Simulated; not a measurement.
# Relaxing LiPd

These are results of DFT PBE, scalar-relativistic, plane waves, PAW, not measurements. Run with 420 eV cutoff, 18×18×18 k-mesh, Gaussian smearing of 0.10 eV, no spin polarisation.

What was changed in AgPd: Ag → Li on all its sites, cell and atoms relaxed.

Input:

```yaml
crystal:
  lattice:
    - [1.3665789625, 0.7889947319, 4.4777699075]
    - [-1.3665789625, 0.7889947319, 4.4777699075]
    - [0.0, -1.5779894638, 4.4777699075]
  atoms:
    - { symbol: Li, position: [0.0, 0.0, 0.0] }
    - { symbol: Pd, position: [0.5, 0.5, 0.5] }
basis:
  ecutwfc: 420
kpoints:
  mp_grid: { grid: [18, 18, 18] }
hamiltonian:
  xc: pbe
scf:
  occupations: { method: gaussian, width: 0.1 }
output:
  forces: true
  stress: true
  eigenvalues: true
relax:
  adjacent_minimum: "off"
  f_tol: 0.01
  max_steps: 60
  cell: { stress_tol: 0.1 }
```

F is the free energy. Steps run on the plane waves of an earlier cell, but the last one, and at times one on the way, on a freshly chosen basis, so a repeated geometry can differ a little in energy.

Steps:

```csv
step,F − F(1) (eV),largest force component (eV/Å),V (Å³/atom),P (GPa)
1,0.0000,0.000,14.484,0.00
2,-0.0544,0.000,14.307,-0.61
3,-0.0587,0.000,14.019,0.57
4,-0.0590,0.000,14.126,-0.03
5,-0.0588,0.000,14.126,-0.03
```

Relaxed structure:

```yaml
crystal:
  lattice:
    - [1.39846, 0.80740, 4.17033]
    - [-1.39846, 0.80740, 4.17033]
    - [0.00000, -1.61480, 4.17033]
  atoms:
    - { symbol: Li, position: [0.00000, 0.00000, 0.00000] }
    - { symbol: Pd, position: [0.50000, 0.50000, 0.50000] }
```

It takes space group R-3m (No. 166, trigonal). Conventional cell: a = 2.797 Å, b = 2.797 Å, c = 12.511 Å, α = 90.00°, β = 90.00°, γ = 120.00°. Around Li (site symmetry -3m) lie 6 Pd at 2.64 Å and 6 Li at 2.80 Å. Pd (site symmetry -3m) is surrounded by 6 Li at 2.64 Å and 6 Pd at 2.80 Å.

The run converged. The run took roughly 22 core-seconds.